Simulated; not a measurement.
**TiMo (Cmmm) under several functionals**

Plane-wave DFT with scalar-relativistic PAW potentials. The same structure was relaxed (cell and atoms, symmetry kept) in separate runs at each level. Whether it is the stable form of this composition wasn't checked. No spin polarisation.

Problem. How do the levels PBE, PBEsol, r2SCAN compare?

Solution.
```tsv
level	cutoff (eV)	k mesh	V (Å³/atom)	a (Å)	b (Å)	c (Å)	B0 (GPa)
PBEsol	420	16×16×10	15.393	3.142	4.619	4.243	–
r2SCAN	500	16×16×10	15.808	3.185	4.660	4.260	183
PBE	420	16×16×10	15.957	3.184	4.663	4.299	176
```

The usual order of volumes, PBEsol < PBE, holds here (15.393, 15.957 Å³/atom). As a rule PBEsol, built on the gradient expansion of slowly varying densities, lies between LDA and PBE; PBE's stronger gradient term for exchange weakens bonds. r2SCAN lies 0.9 % under PBE in volume.

Run times: 14 of the runs behind this (inputs of 2 atoms) took 23 s to 2.3 min of wall time each (median 43 s), on one thread of Arm Neoverse V2 (where recorded). Some hosts were shared, and the program was a development build.
